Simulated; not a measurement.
Relaxed sheet of SnS₂, cell area A = 11.630 Å²:

```yaml
crystal:
  lattice:
    - [3.66465, 0.00000, 0.00000]
    - [-1.83232, 3.17368, 0.00000]
    - [0.00000, 0.00000, 31.91554]
  periodic: [true, true, false]
  atoms:
    - { symbol: S, position: [0.00000, 0.00000, 0.45351] }
    - { symbol: Sn, position: [0.33333, 0.66667, 0.50001] }
    - { symbol: S, position: [0.66667, 0.33333, 0.54652] }
```

Computed with an electronic-structure code, DFT PBE+D3(BJ), scalar-relativistic, plane waves, PAW. Cutoff 420 eV; k points 9×9×1 on the computed 3-atom cell (Γ-centred); Gaussian smearing, width 0.02 eV; no spin polarisation. The sheet is isolated along c (Coulomb cut-off).

Under biaxial strain, atoms relaxed, stress positive in compression; ΔE is the free energy at this smearing, of which the stress is the derivative:

| strain (%) | σxx (N/m) | σyy (N/m) | ΔE (meV/cell) | thickness (Å) |
| --- | --- | --- | --- | --- |
| -2 | 2.006 | 2.006 | 27.51 | 3.017 |
| +2 | -1.654 | -1.654 | 25.25 | 2.917 |

Question: Which in-plane elastic constants follow from the stresses?

Answer: With εxx = εyy = ε the tension along x is (C11 + C12)ε. The central difference gives C11 + C12 = (2.006 − (-1.654))/0.04 = 91.5 N/m and C22 + C12 = 91.5 N/m. The layer modulus for a change of area, (C11 + C22 + 2C12)/4, is 45.7 N/m.

Question: Do the energies agree?

Answer: The second difference [ΔE(−ε) + ΔE(+ε)]/(A·ε²) = (27.51 + 25.25) meV/(11.630 Å² × 0.0004) × 16.02 N/m per eV/Å² = 181.7 N/m should equal C11 + C22 + 2C12 = 183.0 N/m; they differ by 0.7 %, so the two routes agree. The stress in compression and in tension differ in size because of the third-order constants.

Question: The unstrained thickness between the outer atoms is 2.968 Å. How does it respond?

Answer: d ln t/dε = (2.917 − 3.017)/(2.968 × 0.04) = -0.84: the sheet thins as it is stretched, as its bonds turn towards the plane.

The reference crystal is a form of SnS2, which isn't its usual structure.

The SnS₂ sheet resists biaxial strain with C11 + C12 = 91.5 N/m, and it does so by both bending and stretching its bonds. Each Sn lies between two sulfur planes, so part of an in-plane stretch can be taken up by opening the S–Sn–S angles and drawing those planes together. The thickness response of -0.84 is, however, weaker than rigid Sn–S bonds would require in this geometry, so the bonds must lengthen as well. Angle bending generally costs less than bond stretching, which probably keeps the layer compliant, helped by polar bonds built from Sn 5s and 5p and S 3p states, with the filled Sn 4d shell adding little. The larger stress and energy in compression reflect the usual anharmonicity of bonding, as short-range repulsion rises faster than attraction weakens. Equal biaxial strain fixes only the sum of C11 and C12, so neither Young's modulus, the in-plane Poisson ratio nor the shear stiffness follows from these data.

Wall times, where recorded: PBE+D3(BJ) cell relaxation (2 runs, 3 to 6 atoms), 38 to 44 s each on 2 to 4 threads; PBE+D3(BJ) relaxation (5 runs, 3 atoms), 40 to 67 s each on one thread. They ran on Arm Neoverse V1 or Arm Neoverse V2 (where recorded). Launch command of the longest: `dft run input.yaml --threads 1 --pin off --max-ram 3072MiB --backend cpu --events-out ev --progress --plain --runs-dir out`. Each time covers all that its run computed. Some hosts were shared with other jobs. The program was a development build.
